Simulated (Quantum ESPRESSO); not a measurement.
# HfWS5 (P4/mmm) in Quantum ESPRESSO: projected density of states with vdW-DF2

Aim: the projected density of states of HfWS5 with vdW-DF2.

Program: Quantum ESPRESSO 7.5. These are calculated values, not measurements. Logs are shortened: lines on timing, memory, paths and dates and some standing lists are left out, and cuts for length are marked.

## (1) The crystal as given

The structure is tetragonal, space group P4/mmm (No. 123). Conventional cell: a = 4.251 Å, b = 4.251 Å, c = 7.527 Å, α = 90.00°, β = 90.00°, γ = 90.00°. Hf (site symmetry 4/mmm) is surrounded by 12 S at 3.01 to 3.09 Å. Around W (site symmetry 4/mmm) lie 8 S at 2.62 Å. S (site symmetry 2mm) is surrounded by 2 W at 2.62 Å and 4 S at 3.01 Å. Around S (site symmetry 4/mmm) lie 4 Hf at 3.01 Å and 8 S at 3.09 Å.

The cell was built by a generator and needn't be a form met in nature.

## (2) Projected density of states, vdW-DF2

File pw.in:

```
&CONTROL
  calculation = 'scf'
  prefix = 'pwscf'
  outdir = './tmp'
  pseudo_dir = './pseudo'
  tprnfor = .true.
  tstress = .true.
  disk_io = 'low'
/
&SYSTEM
  ibrav = 0
  nat = 7
  ntyp = 3
  ecutwfc = 36
  ecutrho = 216
  nbnd = 38
  input_dft = 'vdw-df2'
  occupations = 'smearing'
  smearing = 'fd'
  degauss = 0.00999582
/
&ELECTRONS
  conv_thr = 1.4d-09
  electron_maxstep = 120
  mixing_beta = 0.5
/
ATOMIC_SPECIES
Hf   178.4900 Hf.LDA_PW-JTH.UPF
W    183.8400 W.LDA_PW-JTH.UPF
S     32.0600 S.LDA_PW-JTH.UPF
CELL_PARAMETERS bohr
   8.0331240507    0.0000000000    0.0000000000
   0.0000000000    8.0331240507    0.0000000000
   0.0000000000    0.0000000000   14.2243290809
ATOMIC_POSITIONS bohr
Hf     4.0165620254    4.0165620254    0.0000000000
W      0.0000000000    0.0000000000    7.1121645405
S      0.0000000000    4.0165620254    4.2323417243
S      0.0000000000    4.0165620254    9.9919873566
S      4.0165620254    0.0000000000    4.2323417243
S      4.0165620254    0.0000000000    9.9919873566
S      0.0000000000    0.0000000000    0.0000000000
K_POINTS automatic
6 6 4 0 0 0
```

File nscf.in:

```
&CONTROL
  calculation = 'nscf'
  prefix = 'pwscf'
  outdir = './tmp'
  pseudo_dir = './pseudo'
  disk_io = 'low'
/
&SYSTEM
  ibrav = 0
  nat = 7
  ntyp = 3
  ecutwfc = 36
  ecutrho = 216
  nbnd = 38
  input_dft = 'vdw-df2'
  occupations = 'tetrahedra_opt'
/
&ELECTRONS
  conv_thr = 1d-08
  electron_maxstep = 120
  mixing_beta = 0.5
/
ATOMIC_SPECIES
Hf   178.4900 Hf.LDA_PW-JTH.UPF
W    183.8400 W.LDA_PW-JTH.UPF
S     32.0600 S.LDA_PW-JTH.UPF
CELL_PARAMETERS bohr
   8.0331240507    0.0000000000    0.0000000000
   0.0000000000    8.0331240507    0.0000000000
   0.0000000000    0.0000000000   14.2243290809
ATOMIC_POSITIONS bohr
Hf     4.0165620254    4.0165620254    0.0000000000
W      0.0000000000    0.0000000000    7.1121645405
S      0.0000000000    4.0165620254    4.2323417243
S      0.0000000000    4.0165620254    9.9919873566
S      4.0165620254    0.0000000000    4.2323417243
S      4.0165620254    0.0000000000    9.9919873566
S      0.0000000000    0.0000000000    0.0000000000
K_POINTS automatic
9 9 6 0 0 0
```

File projwfc.in:

```
&PROJWFC
  prefix = 'pwscf'
  outdir = './tmp'
  filpdos = 'p'
  Emin = -5
  Emax = 20
  DeltaE = 0.05
/
```

Potentials or basis: JTH 2.0 LDA.

Started as:

```bash
$ OMP_NUM_THREADS=1 pw.x -in pw.in > pw.out
$ OMP_NUM_THREADS=1 pw.x -in nscf.in > nscf.out
$ OMP_NUM_THREADS=1 projwfc.x -in projwfc.in > projwfc.out
```

pw.out:

```text
This program is part of the open-source Quantum ESPRESSO suite
     for quantum simulation of materials; please cite
         "P. Giannozzi et al., J. Phys.:Condens. Matter 21 395502 (2009);
         "P. Giannozzi et al., J. Phys.:Condens. Matter 29 465901 (2017);
         "P. Giannozzi et al., J. Chem. Phys. 152 154105 (2020);
     in publications or presentations arising from this work. More details at

     file Hf.LDA_PW-JTH.UPF: wavefunction(s)  5S 5P 6P 5D 0D renormalized
     file W.LDA_PW-JTH.UPF: wavefunction(s)  5S 6S 5P 6P 5D 0D renormalized
     file S.LDA_PW-JTH.UPF: wavefunction(s)  3S 0S 3P 0P renormalized

     IMPORTANT: XC functional enforced from input :
     Exchange-correlation= VDW-DF2
                           (   1   4  13   0   2   0   0)
     Any further DFT definition will be discarded
     Please, verify this is what you really want

     Message from routine setup:
     using ibrav=0 with symmetry is DISCOURAGED, use correct ibrav instead

     G-vector sticks info
     --------------------
     sticks:   dense  smooth     PW     G-vecs:    dense   smooth      PW
     Sum        1109     749    221                49263    26811    4465

     Using Slab Decomposition

     bravais-lattice index     =            0
     lattice parameter (alat)  =       8.0331  a.u.
     unit-cell volume          =     917.9113 (a.u.)^3
     number of atoms/cell      =            7
     number of atomic types    =            3
     number of electrons       =        56.00
     number of Kohn-Sham states=           38
     kinetic-energy cutoff     =      36.0000  Ry
     charge density cutoff     =     216.0000  Ry
     scf convergence threshold =      1.4E-09
     mixing beta               =       0.5000
     number of iterations used =            8  plain     mixing
     Exchange-correlation= VDW-DF2
                           (   1   4  13   0   2   0   0)

     celldm(1)=   8.033124  celldm(2)=   0.000000  celldm(3)=   0.000000
     celldm(4)=   0.000000  celldm(5)=   0.000000  celldm(6)=   0.000000

     crystal axes: (cart. coord. in units of alat)
               a(1) = (   1.000000   0.000000   0.000000 )
               a(2) = (   0.000000   1.000000   0.000000 )
               a(3) = (   0.000000   0.000000   1.770710 )

     reciprocal axes: (cart. coord. in units 2 pi/alat)
               b(1) = (  1.000000  0.000000  0.000000 )
               b(2) = (  0.000000  1.000000  0.000000 )
               b(3) = (  0.000000  0.000000  0.564745 )

     PseudoPot. # 1 for Hf read from file:
     Hf.LDA_PW-JTH.UPF
     Pseudo is Projector augmented-wave + core cor, Zval = 12.0
     Generated using ATOMPAW code
     Shape of augmentation charge: SINC**2
     Using radial grid of 1119 points,  6 beta functions with:
                l(1) =   0
                l(2) =   0
                l(3) =   1
                l(4) =   1
                l(5) =   2
                l(6) =   2
     Q(r) pseudized with 0 coefficients

     PseudoPot. # 2 for W  read from file:
     W.LDA_PW-JTH.UPF
     Pseudo is Projector augmented-wave + core cor, Zval = 14.0
     Generated using ATOMPAW code
     Shape of augmentation charge: BESSEL
     Using radial grid of 1121 points,  6 beta functions with:
                l(1) =   0
                l(2) =   0
                l(3) =   1
                l(4) =   1
                l(5) =   2
                l(6) =   2
     Q(r) pseudized with 0 coefficients

     PseudoPot. # 3 for S  read from file:
     S.LDA_PW-JTH.UPF
     Pseudo is Projector augmented-wave + core cor, Zval =  6.0
     Generated using ATOMPAW code
     Shape of augmentation charge: SINC**2
     Using radial grid of  999 points,  4 beta functions with:
                l(1) =   0
                l(2) =   0
                l(3) =   1
                l(4) =   1
     Q(r) pseudized with 0 coefficients

     atomic species   valence    mass     pseudopotential
     Hf               12.00   178.49000     Hf( 1.00)
     W                14.00   183.84000     W ( 1.00)
     S                 6.00    32.06000     S ( 1.00)

     16 Sym. Ops., with inversion, found

   Cartesian axes

     site n.     atom                  positions (alat units)
         1        Hf     tau(   1) = (   0.5000000   0.5000000   0.0000000  )
         2        W      tau(   2) = (   0.0000000   0.0000000   0.8853548  )
         3        S      tau(   3) = (   0.0000000   0.5000000   0.5268612  )
         4        S      tau(   4) = (   0.0000000   0.5000000   1.2438483  )
         5        S      tau(   5) = (   0.5000000   0.0000000   0.5268612  )
         6        S      tau(   6) = (   0.5000000   0.0000000   1.2438483  )
         7        S      tau(   7) = (   0.0000000   0.0000000   0.0000000  )

     number of k points=    30  Fermi-Dirac smearing, width (Ry)=  0.0100
                       cart. coord. in units 2pi/alat
        k(    1) = (   0.0000000   0.0000000   0.0000000), wk =   0.0138889
        k(    2) = (   0.0000000   0.0000000   0.1411863), wk =   0.0277778
        k(    3) = (   0.0000000   0.0000000  -0.2823727), wk =   0.0138889
        k(    4) = (   0.0000000   0.1666667   0.0000000), wk =   0.0555556
        k(    5) = (   0.0000000   0.1666667   0.1411863), wk =   0.1111111
        k(    6) = (   0.0000000   0.1666667  -0.2823727), wk =   0.0555556
[... 22 lines left out ...]
        k(   29) = (  -0.5000000  -0.5000000   0.1411863), wk =   0.0277778
        k(   30) = (  -0.5000000  -0.5000000  -0.2823727), wk =   0.0138889

     Dense  grid:    49263 G-vectors     FFT dimensions: (  40,  40,  72)

     Smooth grid:    26811 G-vectors     FFT dimensions: (  32,  32,  60)

     Check: negative core charge=   -0.000015

     Initial potential from superposition of free atoms

     starting charge      55.9978, renormalised to      56.0000

     negative rho (up, down):  2.386E-01 0.000E+00

     %%%%%%%%%%%%%%%%%%%%%%%%%%%%%%%%%%%%%%%%%%%%%%%%%%%%%%%%%%%%%%%%%%%%%%%%
     %                                                                      %
     % You are using vdW-DF, which was implemented by the Thonhauser group. %
     % Please cite the following two papers that made this development      %
     % possible and the two reviews that describe the various versions:     %
     %                                                                      %
     %   T. Thonhauser et al., PRL 115, 136402 (2015).                      %
     %   T. Thonhauser et al., PRB 76, 125112 (2007).                       %
     %   K. Berland et al., Rep. Prog. Phys. 78, 066501 (2015).             %
     %   D.C. Langreth et al., J. Phys.: Condens. Matter 21, 084203 (2009). %
     %                                                                      %
     % If you are calculating stress with vdW-DF, please also cite:         %
     %                                                                      %
     %   R. Sabatini et al., J. Phys.: Condens. Matter 24, 424209 (2012).   %
     %                                                                      %
     %%%%%%%%%%%%%%%%%%%%%%%%%%%%%%%%%%%%%%%%%%%%%%%%%%%%%%%%%%%%%%%%%%%%%%%%

     %%%%%%%%%%%%%%%%%%%%%%%%%%%%%%%%%%%%%%%%%%%%%%%%%%%%%%%%%%%%%%%%%%%%%%%%
     %                                                                      %
     %  vdW-DF NEWS:                                                        %
     %                                                                      %
     %  * vdW-DF3 is now available. DOI: 10.1021/acs.jctc.0c00471           %
     %    use with input_dft = 'vdW-DF3-opt1' or 'vdW-DF3-opt2'             %
     %                                                                      %
     %  * Unscreened and range-separated hybrid vdW-DF-cx functionals       %
     %    DOI: 10.1063/1.4986522 and 10.1088/1361-648X/ac2ad2               %
     %    use with input_dft = 'vdW-DF-cx0'    and 'vdW-DF-ahcx'            %
     %  * Unscreened and range-separated hybrid vdW-DF2-b86r functionals    %
     %    DOI: 10.1063/1.4986522 and DOI: 10.1103/PhysRevX.12.041003        %
     %    use with input_dft = 'vdW-DF2-br0' and 'vdW-DF2-ahbr'             %
     %                                                                      %
     %%%%%%%%%%%%%%%%%%%%%%%%%%%%%%%%%%%%%%%%%%%%%%%%%%%%%%%%%%%%%%%%%%%%%%%%

     Starting wfcs are   76 randomized atomic wfcs

     Self-consistent Calculation

     iteration #  1     ecut=    36.00 Ry     beta= 0.50
     Davidson diagonalization with overlap
     ethr =  1.00E-02,  avg # of iterations =  2.1

     negative rho (up, down):  2.700E-01 0.000E+00

     total energy              =   -1819.81537748 Ry
     estimated scf accuracy    <       1.81094243 Ry

     iteration #  2     ecut=    36.00 Ry     beta= 0.50
     Davidson diagonalization with overlap
     ethr =  3.23E-03,  avg # of iterations =  2.7
[... 105 lines left out ...]
     iteration # 14     ecut=    36.00 Ry     beta= 0.50
     Davidson diagonalization with overlap
     ethr =  2.12E-11,  avg # of iterations =  2.0

     negative rho (up, down):  2.794E-01 0.000E+00

     End of self-consistent calculation

          k = 0.0000 0.0000 0.0000 (  3363 PWs)   bands (ev):

   -64.8286 -54.1852 -28.9940 -28.9940 -28.9319 -22.6997 -22.6997 -22.6275
    -4.7597  -3.5256  -2.2133  -2.0449  -1.1432   4.5066   4.8296   4.8296
     5.4060   5.4060   5.5743   6.4961   8.0590   8.0590   8.6441   8.6441
     8.9056   9.3770   9.5506   9.7979   9.7979   9.9976  10.2750  10.5644
    10.6786  11.9564  11.9564  12.6616  13.4562  13.4562

          k = 0.0000 0.0000 0.1412 (  3363 PWs)   bands (ev):
[... 201 lines left out ...]
   -64.8284 -54.1849 -29.0031 -29.0006 -28.9295 -22.7139 -22.7096 -22.6245
    -3.0449  -2.9319  -2.8261  -2.6507  -2.0200   3.4805   4.5616   4.9281
     5.3212   5.4351   5.5289   5.9297   5.9739   7.5873   8.5821   8.8167
     8.9045   9.9708  10.0768  10.0874  10.0894  10.1133  11.4842  11.9385
    11.9727  12.0765  12.1888  12.4645  12.7752  12.8439

          k =-0.5000-0.5000 0.0000 (  3380 PWs)   bands (ev):

   -64.8284 -54.1848 -29.0029 -29.0029 -28.9292 -22.7133 -22.7133 -22.6241
    -2.9071  -2.9071  -2.5761  -2.5761  -2.3414   3.5720   3.8752   4.3994
     5.0921   5.0921   5.2874   6.9165   6.9165   7.5476   8.7399   8.7399
     9.0840   9.3623   9.7977  10.2403  10.4956  11.0097  11.0362  11.4181
    11.4181  11.4671  12.1815  13.1169  13.1947  13.1947

          k =-0.5000-0.5000 0.1412 (  3324 PWs)   bands (ev):

   -64.8284 -54.1848 -29.0029 -29.0029 -28.9292 -22.7133 -22.7133 -22.6241
    -2.9025  -2.9025  -2.5825  -2.5825  -2.3345   3.2362   4.0061   4.9244
     5.0193   5.2788   5.2788   6.5141   6.5141   7.5500   8.7817   8.9475
     8.9475   9.5161  10.0646  10.3052  10.4799  10.9000  10.9857  11.5036
    11.6410  11.6410  12.2673  12.7546  12.9533  12.9533

          k =-0.5000-0.5000-0.2824 (  3352 PWs)   bands (ev):

   -64.8284 -54.1848 -29.0029 -29.0029 -28.9292 -22.7133 -22.7133 -22.6241
    -2.8978  -2.8978  -2.5891  -2.5891  -2.3277   3.0320   4.2422   4.6630
     5.3665   5.7015   5.7015   5.9225   5.9225   7.5521   8.3174   9.1025
     9.1025  10.0755  10.1778  10.4066  10.4644  10.7373  10.9051  11.5288
    12.0186  12.0186  12.2896  12.3427  12.5669  12.5669

     the Fermi energy is     9.8660 ev

!    total energy              =   -1820.72424115 Ry
     total all-electron energy =     -1820.724241 Ry
     estimated scf accuracy    <          3.2E-10 Ry
     smearing contrib. (-TS)   =      -0.03091797 Ry
     internal energy E=F+TS    =   -1820.69332318 Ry

     The total energy is F=E-TS. E is the sum of the following terms:
     one-electron contribution =     -60.01420652 Ry
     hartree contribution      =      60.24920732 Ry
     xc contribution           =     -87.03147378 Ry
     ewald contribution        =    -268.25052319 Ry
     one-center paw contrib.   =   -1465.64632701 Ry

     convergence has been achieved in  14 iterations

     negative rho (up, down):  2.794E-01 0.000E+00

     Forces acting on atoms (cartesian axes, Ry/au):

     atom    1 type  1   force =     0.00000000    0.00000000    0.00000000
     atom    2 type  2   force =     0.00000000    0.00000000    0.00000000
     atom    3 type  3   force =     0.00000000    0.00000000    0.00334387
     atom    4 type  3   force =     0.00000000    0.00000000   -0.00334387
     atom    5 type  3   force =     0.00000000    0.00000000    0.00334387
     atom    6 type  3   force =     0.00000000    0.00000000   -0.00334387
     atom    7 type  3   force =     0.00000000    0.00000000    0.00000000

     Total force =     0.006688     Total SCF correction =     0.000000

     Computing stress (Cartesian axis) and pressure

     negative rho (up, down):  2.794E-01 0.000E+00
          total   stress  (Ry/bohr**3)                   (kbar)     P=      -38.17
  -0.00024427   0.00000000   0.00000000          -35.93        0.00        0.00
   0.00000000  -0.00024427   0.00000000            0.00      -35.93        0.00
   0.00000000   0.00000000  -0.00028997            0.00        0.00      -42.66

=------------------------------------------------------------------------------=
   JOB DONE.
=------------------------------------------------------------------------------=
```

Wall time 7.5 min (1 thread of Intel Xeon Platinum 8175M at 2.50GHz (Skylake/Cascade Lake), shared host); peak memory 0.3 GiB.

Results:

```yaml
Free_energy: -24772.2153 eV
Pressure: -3.8 GPa
Largest_force: 0.086 eV/Å
Band_gap_on_the_k_mesh: none (metal or under the smearing width)
```

Forces in eV/Å, atoms in the order of the input:
```
Hf   0.000  0.000  0.000
W    0.000  0.000  0.000
S    0.000  0.000  0.086
S    0.000  0.000 -0.086
S    0.000  0.000  0.086
S    0.000  0.000 -0.086
S    0.000  0.000  0.000
```

States per cell in windows of 1 eV (zero at the Fermi level; states under -8 eV left out):
| from (eV) | total | Hf#1 d wfc5 | W#2 d wfc5 | S#3 p wfc3 | S#4 p wfc3 | S#5 p wfc3 | S#6 p wfc3 |
| --- | --- | --- | --- | --- | --- | --- | --- |
| -8.0 | 0.00 | 0.00 | 0.00 | 0.00 | 0.00 | 0.00 | 0.00 |
| -7.0 | 0.37 | 0.00 | 0.01 | 0.05 | 0.05 | 0.05 | 0.05 |
| -6.0 | 3.58 | 0.10 | 0.30 | 0.44 | 0.44 | 0.44 | 0.44 |
| -5.0 | 5.96 | 0.22 | 0.76 | 0.82 | 0.82 | 0.82 | 0.82 |
| -4.0 | 4.72 | 0.35 | 0.47 | 0.64 | 0.64 | 0.64 | 0.64 |
| -3.0 | 5.11 | 0.43 | 0.63 | 0.68 | 0.68 | 0.68 | 0.68 |
| -2.0 | 4.75 | 0.47 | 0.49 | 0.58 | 0.58 | 0.58 | 0.58 |
| -1.0 | 5.39 | 0.36 | 1.23 | 0.52 | 0.52 | 0.52 | 0.52 |
| 0.0 | 4.24 | 0.50 | 1.68 | 0.33 | 0.33 | 0.33 | 0.33 |
| 1.0 | 3.93 | 2.40 | 0.27 | 0.11 | 0.11 | 0.11 | 0.11 |
| 2.0 | 7.08 | 3.13 | 1.01 | 0.37 | 0.37 | 0.37 | 0.37 |

Caveat: the potentials were made for another functional, which shifts forces and pressure; the cutoff is low for these files, which shifts pressure and relaxed volume.

## (3) For comparison

An earlier run on the cell as given: functional PBE; potentials or basis SSSP 1.3 efficiency PBE; cutoff 816 eV; density cutoff 5987 eV; k mesh 6 × 6 × 4; occupations fermi-dirac, width 0.05 eV; no spin polarisation.

- Pressure: -13.1 GPa
- Largest force: 0.340 eV/Å
- Band gap on the k mesh: none (metal or under the smearing width)
